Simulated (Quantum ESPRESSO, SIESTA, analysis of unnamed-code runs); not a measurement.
**Be_Ga in GaN (P6_3mc): how far do the levels depend on the k-points? (SIESTA)**

Question: at which Fermi levels does Be_Ga in GaN (P6_3mc) change its charge, and how much of the answer depends on the k-points? The model is a cell of 72 host atoms with 1 Ga taken out and 1 Be put in.

Method: SIESTA numerical-orbital DFT, PBEsol, DZP basis, PseudoDojo 0.4.1 potentials converted to PSML; charged supercells in a uniform background, point-charge correction with alignment at far sites, in SIESTA 5.4.2.

The experiments to compare with:

“Vacancy defect in bulk and at (10overline10) surface of GaN: A combined first-principles theoretical and experimental analysis” (2017, arxiv:1710.05670) quotes from earlier work for GaN, wurtzite (bulk w-GaN, literature, 300 K): band gap (direct gap at Gamma) 3.4 eV [Rounded room-temperature literature value quoted in passing in the theory part].

## (1) The structure

The cell holds 72 atoms: 35 Ga, 36 N and 1 Be. Its edges and angles: a = 9.608 Å, b = 9.608 Å, c = 10.426 Å, α = 90.0°, β = 90.0°, γ = 120.0°. It derives from GaN (space group P6_3mc). Nearest the centre at fractional (0.444, 0.556, 0.499): Be34 at 0.00 Å, N35 at 1.96 Å, N43 at 1.96 Å, N11 at 1.96 Å, N40 at 1.97 Å, Ga33 at 3.20 Å, Ga37 at 3.20 Å, Ga41 at 3.20 Å.

As a file:

```xyz
72
Lattice="9.6085 -0.0017 0.0000 -4.8057 8.3203 0.0000 0.0000 0.0000 10.4264" Properties=species:S:1:pos:R:3 pbc="T T T"
Ga    1.6011    0.9242    2.6012
Ga   -0.0002    1.8487    5.2078
N     1.6011    0.9242    4.5663
N    -0.0002    1.8487    1.9597
Ga    1.6011    0.9242    7.8144
Ga   -0.0002    1.8487   10.4210
N     1.6011    0.9242    9.7795
N    -0.0002    1.8487    7.1729
Ga   -0.0008    3.6976    2.6012
Ga   -1.6021    4.6221    5.2078
N    -0.0008    3.6976    4.5663
N    -1.6021    4.6221    1.9597
Ga   -0.0008    3.6976    7.8144
Ga   -1.6021    4.6221   10.4210
N    -0.0008    3.6976    9.7795
N    -1.6021    4.6221    7.1729
Ga   -1.6027    6.4711    2.6012
Ga   -3.2040    7.3955    5.2078
N    -1.6027    6.4711    4.5663
N    -3.2040    7.3955    1.9597
Ga   -1.6027    6.4711    7.8144
Ga   -3.2040    7.3955   10.4210
N    -1.6027    6.4711    9.7795
N    -3.2040    7.3955    7.1729
Ga    4.8039    0.9236    2.6012
Ga    3.2027    1.8481    5.2078
N     4.8039    0.9236    4.5663
N     3.2027    1.8481    1.9597
Ga    4.8039    0.9236    7.8144
Ga    3.2027    1.8481   10.4210
N     4.8039    0.9236    9.7795
N     3.2027    1.8481    7.1729
Ga    3.2020    3.6971    2.6012
Be    1.6008    4.6215    5.2078
N     3.2020    3.6971    4.5663
N     1.6008    4.6215    1.9597
Ga    3.2020    3.6971    7.8144
Ga    1.6008    4.6215   10.4210
N     3.2020    3.6971    9.7795
N     1.6008    4.6215    7.1729
Ga    1.6001    6.4705    2.6012
Ga   -0.0012    7.3950    5.2078
N     1.6001    6.4705    4.5663
N    -0.0012    7.3950    1.9597
Ga    1.6001    6.4705    7.8144
Ga   -0.0012    7.3950   10.4210
N     1.6001    6.4705    9.7795
N    -0.0012    7.3950    7.1729
Ga    8.0067    0.9231    2.6012
Ga    6.4055    1.8475    5.2078
N     8.0067    0.9230    4.5663
N     6.4055    1.8475    1.9597
Ga    8.0067    0.9231    7.8144
Ga    6.4055    1.8475   10.4210
N     8.0067    0.9230    9.7795
N     6.4055    1.8475    7.1729
Ga    6.4048    3.6965    2.6012
Ga    4.8036    4.6210    5.2078
N     6.4048    3.6965    4.5663
N     4.8036    4.6210    1.9597
Ga    6.4048    3.6965    7.8144
Ga    4.8036    4.6210   10.4210
N     6.4048    3.6965    9.7795
N     4.8036    4.6210    7.1729
Ga    4.8029    6.4699    2.6012
Ga    3.2017    7.3944    5.2078
N     4.8029    6.4699    4.5663
N     3.2017    7.3944    1.9597
Ga    4.8029    6.4699    7.8144
Ga    3.2017    7.3944   10.4210
N     4.8029    6.4699    9.7795
N     3.2017    7.3944    7.1729
```

Screening for the image-charge correction: ε∞ = (5.90, 5.90, 6.09), ε0 = (10.22, 10.22, 11.31), from a response run on this crystal (DFPT, PBEsol, Quantum ESPRESSO) at that run's own cell.

The cell's shortest repeat is 9.6 Å.

The primitive cell was relaxed at this level beforehand, to 46.30 Å³.

The defect-free supercell was relaxed beforehand, from displaced atoms: they ended at most 0.01 Å from the sites they started about, so the symmetric structure holds.

## (2) Band edges

Levels are counted from the valence top, which comes from the unit cell, dense mesh; the energy of the host comes from the defect-free supercell at the defects' own k-points, so that the host's part of the sampling error cancels.

File host.fdf:

```
SystemName                      GaN
SystemLabel                     host
NumberOfSpecies                 2
NumberOfAtoms                   4
%block ChemicalSpeciesLabel
  1   31 Ga
  2    7 N
%endblock ChemicalSpeciesLabel
LatticeConstant                 1.0 Ang
%block LatticeVectors
     3.202819000    -0.000573000     0.000000000
    -1.601906000     2.773436000     0.000000000
     0.000000000     0.000000000     5.213207000
%endblock LatticeVectors
AtomicCoordinatesFormat         Fractional
%block AtomicCoordinatesAndAtomicSpecies
     0.666630562     0.333369142     0.498961580  1
     0.333369438     0.666630858     0.998961484  1
     0.666630874     0.333369142     0.875909972  2
     0.333369126     0.666630858     0.375910068  2
%endblock AtomicCoordinatesAndAtomicSpecies
%block kgrid.MonkhorstPack
   12   0   0  0.00
    0  12   0  0.00
    0   0   6  0.00
%endblock kgrid.MonkhorstPack
XC.Functional                   GGA
XC.Authors                      PBEsol
PAO.BasisSize                   DZP
PAO.EnergyShift                 0.005 Ry
Mesh.Cutoff                     300 Ry
OccupationFunction              FD
ElectronicTemperature           0.01 eV
MaxSCFIterations                150
SCF.MustConverge                true
SCF.Mixer.Method                Pulay
SCF.Mixer.Weight                0.2
SCF.Mixer.History               10
SCF.DM.Tolerance                1.0e-4
SCF.H.Tolerance                 1.0e-3 eV
WriteForces                     true
Charge.Mulliken                 end
```

Run with:

```console
OMP_NUM_THREADS=1 siesta host.fdf > host.out
```

The log of the run:

```text
Version         : 5.4.2

                           ***********************
                           *  WELCOME TO SIESTA  *
                           ***********************

[...]
reinit: Reading from file host.fdf

reinit: -----------------------------------------------------------------------
reinit: System Name: GaN
reinit: -----------------------------------------------------------------------
reinit: System Label: host
reinit: -----------------------------------------------------------------------

initatom: Reading input for the pseudopotentials and atomic orbitals ----------
Species number:   1 Atomic number:   31 Label: Ga
Species number:   2 Atomic number:    7 Label: N

[... pseudopotential checks and orbital generation ...]

prinput: Basis input

PAO.BasisType split

%block ChemicalSpeciesLabel
    1   31 Ga                      # Species index, atomic number, species label
    2    7 N                       # Species index, atomic number, species label
%endblock ChemicalSpeciesLabel

%block PAO.Basis                 # Define Basis set
# WARNING: This information might be incomplete!
[...]
(Free)E + p*V (eV/cell)    -4718.4940
Target enthalpy (eV/cell)    -4718.4957
[...]
siesta: Final energy (eV):
siesta:  Band Struct. =    -601.886200
siesta:       Kinetic =    3796.423809
siesta:       Hartree =    1186.711170
siesta:         Exch. =   -1214.545394
siesta:         Corr. =     -78.577134
siesta:   Exch.-corr. =   -1293.122527
siesta:  Ion-electron =   -5855.252930
siesta:       Ion-ion =   -2553.255197
siesta:         Total =   -4718.495676
siesta:         Fermi =      -5.456980
[...]
siesta: Stress tensor (static) (eV/Ang**3):
siesta:    -0.000373    0.000314   -0.000000
siesta:     0.000314   -0.000011    0.000000
siesta:    -0.000000    0.000000    0.000276
[...]
siesta: Cell volume =         46.303160 Ang**3
[...]
siesta: Pressure (static):
siesta:                Solid            Molecule  Units
siesta:           0.00000039          0.00000048  Ry/Bohr**3
siesta:           0.00003586          0.00004448  eV/Ang**3
siesta:           0.05745533          0.07125881  kBar
[...]
mulliken: Qtot =       36.000

Mulliken Atomic Populations:
Atom #   charge [q] valence [e]  Species
     1     0.911995   12.088005  Ga
     2     0.911995   12.088005  Ga
     3    -0.911995    5.911995  N
     4    -0.911995    5.911995  N
 Total     0.000000

Job completed
```

It took 51 s on 1 MPI rank of Arm Neoverse V2, shared host; peak memory 0.25 GiB.

The gap at this level is 1.79 eV.

Test of the sampling: at one point at (¼, ¼, ¼) the host's energy lies 25 meV an atom below its value on the primitive cell's dense mesh, a warning that formation energies at this sampling may be off by tenths of an eV.

(Continued in part 2 of 3.)

[Logs are printed without paths, hosts, clocks, repeated set-up lines and the standing remarks that a program may print on its own settings, such as how far it seeks lower states.]

[Hosts, paths, dates, database ids (printed as entryN), source tags and the programs' standing remarks are cut or masked in the printed files.]

[For some hosts the program warned that the k-mesh of the response run may be too coarse for force constants and the static dielectric constant; such warnings are not shown here.]

[Charge tables in the logs are Mulliken or Hirshfeld populations, whose sizes and signs can differ; where basis functions stand at a vacancy, SIESTA counts their charge against the missing atom's valence.]

[In relaxation paths of CP2K, step 0 can be the structure after the first move, since the trajectory file begins there, and the last row can be the final structure solved once more.]

[This study's Quantum ESPRESSO runs used version 7.5.]
